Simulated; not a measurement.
## HgTe: how the energy converges with the cutoff

HgTe, P1, a = 4.642 Å, b = 4.598 Å, c = 10.348 Å, α, β, γ = 90.3°, 90.0°, 120.2°. The program: PBEsol, PAW, cutoff varied, Γ-centred 6×6×4 mesh on 6 atoms, Gaussian smearing 0.02 eV; no spin polarisation. Single points at one geometry with displaced atoms, the cutoff alone changed; ΔE is the energy at zero smearing over the run at 600 eV. The runs up to 350 eV lie under the cutoff recommended for these PAW datasets.

```
cutoff (eV)  ΔE (meV/atom)
        200        8915.61
        250        1135.63
        300          94.31
        350              ?
        420           1.42
```

Q: Assume ΔE falls exponentially with the cutoff, fit y = ln ΔE against x, the cutoff in eV, to the other rows, and predict the missing value.

A: y = 9.096, 7.035, 4.547, 0.351. Means x = 292.5, y = 5.2572; Σ(Δx)² = 26675, ΣΔxΔy = -1062; the slope is their ratio. y = 16.90 − 0.03979 x, a factor of ten per 58 eV. At 350 eV this gives ΔE = 19.56 meV/atom. The run gave 5.00, a ratio of 3.91. Between neighbouring rows the decay runs from a factor of ten per 39 eV to one per 128 eV, so one exponential is only a rough guide. The fast fall gives way to a slow tail.

This form isn't the usual stable structure of the compound.

Cost: 6 runs of about 6.8 core-minutes in all, on Arm Neoverse V1 (shared hosts).